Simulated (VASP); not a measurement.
# SnS₂: response to an epitaxial strain

SnS₂, P-3m1 (no. 164), 3 atoms in the cell. PBE with D3(BJ), relaxations at fixed in-plane lattice; PAW potentials Sn_d, S (PBE set).

## Input

INCAR.step1:
```
PREC = Accurate
ENCUT = 450
EDIFF = 1E-8
ISMEAR = 0
SIGMA = 0.05
LREAL = False
LASPH = True
NELM = 100
ALGO = Normal
LWAVE = False
LCHARG = False
GGA = PE
IVDW = 12
IBRION = 2
NSW = 60
ISIF = 3
EDIFFG = -0.002
POTIM = 0.5
KPAR = 4
```

INCAR.step2, as INCAR.step1 but for:
```
- EDIFFG = -0.002
+ EDIFFG = -5E-4
+ LATTICE_CONSTRAINTS = .FALSE. .FALSE. .TRUE.
```

KPOINTS:
```
Automatic mesh
0
Gamma
  10 10 5
  0 0 0
```

POSCAR.step1:
```
SnS2
1.0
    3.6390000000      0.0000000000      0.0000000000
   -1.8195000000      3.1514664400      0.0000000000
    0.0000000000      0.0000000000      5.8680000000
Sn S
1 2
Direct
    0.0000000000      0.0000000000      0.0000000000
    0.6666666700      0.3333333300      0.7500000000
    0.3333333300      0.6666666700      0.2500000000
```

POSCAR.step2:
```
SnS2
1.0
    3.6670138640      0.0000000000      0.0000000000
   -1.8335069320      3.1757271578      0.0000000000
    0.0000000000      0.0000000000      5.7994392756
Sn S
1 2
Direct
    0.0000000000      0.0000000000      0.0000000000
    0.6666666700      0.3333333300      0.7451021461
    0.3333333300      0.6666666700      0.2548978539
```

POSCAR.step4:
```
SnS2
1.0
    3.6486787947      0.0000000000      0.0000000000
   -1.8243393974      3.1598485220      0.0000000000
    0.0000000000      0.0000000000      5.7994392756
Sn S
1 2
Direct
    0.0000000000      0.0000000000      0.0000000000
    0.6666666700      0.3333333300      0.7451021461
    0.3333333300      0.6666666700      0.2548978539
```

POSCAR.step6:
```
SnS2
1.0
    3.6578463294      0.0000000000      0.0000000000
   -1.8289231647      3.1677878399      0.0000000000
    0.0000000000      0.0000000000      5.7994392756
Sn S
1 2
Direct
    0.0000000000      0.0000000000      0.0000000000
    0.6666666700      0.3333333300      0.7451021461
    0.3333333300      0.6666666700      0.2548978539
```

POSCAR.step8:
```
SnS2
1.0
    3.6761813987      0.0000000000      0.0000000000
   -1.8380906993      3.1836664757      0.0000000000
    0.0000000000      0.0000000000      5.7994392756
Sn S
1 2
Direct
    0.0000000000      0.0000000000      0.0000000000
    0.6666666700      0.3333333300      0.7451021461
    0.3333333300      0.6666666700      0.2548978539
```

POSCAR.step10:
```
SnS2
1.0
    3.6853489333      0.0000000000      0.0000000000
   -1.8426744667      3.1916057936      0.0000000000
    0.0000000000      0.0000000000      5.7994392756
Sn S
1 2
Direct
    0.0000000000      0.0000000000      0.0000000000
    0.6666666700      0.3333333300      0.7451021461
    0.3333333300      0.6666666700      0.2548978539
```

Commands (each step's output is kept before the next begins):
```
cat potpaw_PBE.64/Sn_d/POTCAR potpaw_PBE.64/S/POTCAR > POTCAR
cp INCAR.step1 INCAR
cp POSCAR.step1 POSCAR
mpirun -np 4 vasp_std > vasp.out
# POSCAR: the relaxed cell with a and b scaled by 1
cp INCAR.step2 INCAR
cp POSCAR.step2 POSCAR
mpirun -np 4 vasp_std > vasp.out
cp CONTCAR POSCAR
mpirun -np 4 vasp_std > vasp.out
# POSCAR: the relaxed cell with a and b scaled by 0.995
cp POSCAR.step4 POSCAR
mpirun -np 4 vasp_std > vasp.out
cp CONTCAR POSCAR
mpirun -np 4 vasp_std > vasp.out
# POSCAR: the relaxed cell with a and b scaled by 0.9975
cp POSCAR.step6 POSCAR
mpirun -np 4 vasp_std > vasp.out
cp CONTCAR POSCAR
mpirun -np 4 vasp_std > vasp.out
# POSCAR: the relaxed cell with a and b scaled by 1.0025
cp POSCAR.step8 POSCAR
mpirun -np 4 vasp_std > vasp.out
cp CONTCAR POSCAR
mpirun -np 4 vasp_std > vasp.out
# POSCAR: the relaxed cell with a and b scaled by 1.005
cp POSCAR.step10 POSCAR
mpirun -np 4 vasp_std > vasp.out
cp CONTCAR POSCAR
mpirun -np 4 vasp_std > vasp.out
```

## Result

- d ln c / d ln a, c relaxed at each in-plane lattice: -0.90
- Biaxial modulus (GPa): 147

Cells held at set in-plane strains, c relaxed:

| In-plane strain (%) | c (Å) | In-plane stress (GPa, compression positive) | Energy (meV/atom) | Gap on the mesh (eV) |
|---|---|---|---|---|
| -0.5 | 5.8260 | 0.76 | 0.6 | 1.37 |
| -0.2 | 5.8130 | 0.38 | 0.1 | 1.35 |
| 0.0 | 5.7994 | 0.01 | 0.0 | 1.33 |
| 0.2 | 5.7876 | -0.36 | 0.1 | 1.31 |
| 0.5 | 5.7732 | -0.71 | 0.5 | 1.29 |

VASP 6.6.1 took 348 s on 4 cores (AMD EPYC 9R45 (Zen 5)), a shared host.
